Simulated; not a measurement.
Input, command and steps of a relaxation.

```yaml
crystal:
  lattice:
    - [3.5830905197, 0.0, 0.0]
    - [0.0, 3.5830905197, 0.0]
    - [0.0, 0.0, 3.5830905197]
  atoms:
    - { symbol: Ga, position: [0.0, 0.0, 0.0] }
    - { symbol: Ni, position: [0.5, 0.0, 0.5], spin: 0.31 }
    - { symbol: Ni, position: [0.0, 0.5, 0.5], spin: 0.31 }
    - { symbol: Ni, position: [0.5, 0.5, 0.0], spin: 0.31 }
basis:
  ecutwfc: 420
kpoints:
  mp_grid: { grid: [10, 10, 10] }
hamiltonian:
  xc: pbe
scf:
  occupations: { method: gaussian, width: 0.1 }
output:
  forces: true
  stress: true
  eigenvalues: true
  populations: true
  write_density: true
  write_potential: true
  elf: true
  volumetric_format: npy
magnetization:
  spin_polarized: true
relax:
  adjacent_minimum: "off"
  f_tol: 0.02
  max_steps: 70
  cell: { stress_tol: 0.1 }
```

```bash
dft run input.yaml --threads 2 --pin off --max-ram 5120MiB --backend cpu --events-out ev --progress --plain --runs-dir out
```

Computed with DFT PBE, scalar-relativistic, plane waves, PAW.

Of 4 frames 4 are shown, positions in Å and forces in eV/Å; the SCF threshold varies from step to step. Steps run on the plane waves of an earlier cell, with a Pulay correction in the pressure. The basis is chosen afresh for the last frame, the zero of the energies, and can be on the way; energy and pressure step there, also at an unchanged geometry.

```xyz
4
Lattice="3.5831 0.0000 0.0000 0.0000 3.5831 0.0000 0.0000 0.0000 3.5831" Properties=species:S:1:pos:R:3:forces:R:3 pbc="T T T" step=1 free_energy_over_end_meV_per_atom=0.02 pressure_GPa=0.28
Ga    0.0000    0.0000    0.0000    0.0000    0.0000    0.0000
Ni    1.7915    0.0000    1.7915    0.0000    0.0000    0.0000
Ni    0.0000    1.7915    1.7915    0.0000    0.0000    0.0000
Ni    1.7915    1.7915    0.0000    0.0000    0.0000    0.0000
4
Lattice="3.5841 0.0000 0.0000 0.0000 3.5841 0.0000 0.0000 0.0000 3.5841" Properties=species:S:1:pos:R:3:forces:R:3 pbc="T T T" step=2 free_energy_over_end_meV_per_atom=0.01 pressure_GPa=0.12
Ga    0.0000    0.0000    0.0000    0.0000    0.0000    0.0000
Ni    1.7921    0.0000    1.7921    0.0000    0.0000    0.0000
Ni    0.0000    1.7921    1.7921    0.0000    0.0000    0.0000
Ni    1.7921    1.7921    0.0000    0.0000    0.0000    0.0000
4
Lattice="3.5849 0.0000 0.0000 0.0000 3.5849 0.0000 0.0000 0.0000 3.5849" Properties=species:S:1:pos:R:3:forces:R:3 pbc="T T T" step=3 free_energy_over_end_meV_per_atom=0.01 pressure_GPa=0.00
Ga    0.0000    0.0000    0.0000    0.0000    0.0000    0.0000
Ni    1.7925    0.0000    1.7925    0.0000    0.0000    0.0000
Ni    0.0000    1.7925    1.7925    0.0000    0.0000    0.0000
Ni    1.7925    1.7925    0.0000    0.0000    0.0000    0.0000
4
Lattice="3.5849 0.0000 0.0000 0.0000 3.5849 0.0000 0.0000 0.0000 3.5849" Properties=species:S:1:pos:R:3:forces:R:3 pbc="T T T" step=4 free_energy_over_end_meV_per_atom=0.00 pressure_GPa=0.00
Ga    0.0000    0.0000    0.0000    0.0000    0.0000    0.0000
Ni    1.7925    0.0000    1.7925    0.0000    0.0000    0.0000
Ni    0.0000    1.7925    1.7925    0.0000    0.0000    0.0000
Ni    1.7925    1.7925    0.0000    0.0000    0.0000    0.0000
```

The run took 61 s on 2 threads of Arm Neoverse N1, with other jobs on the host, peak memory 0.47 GiB.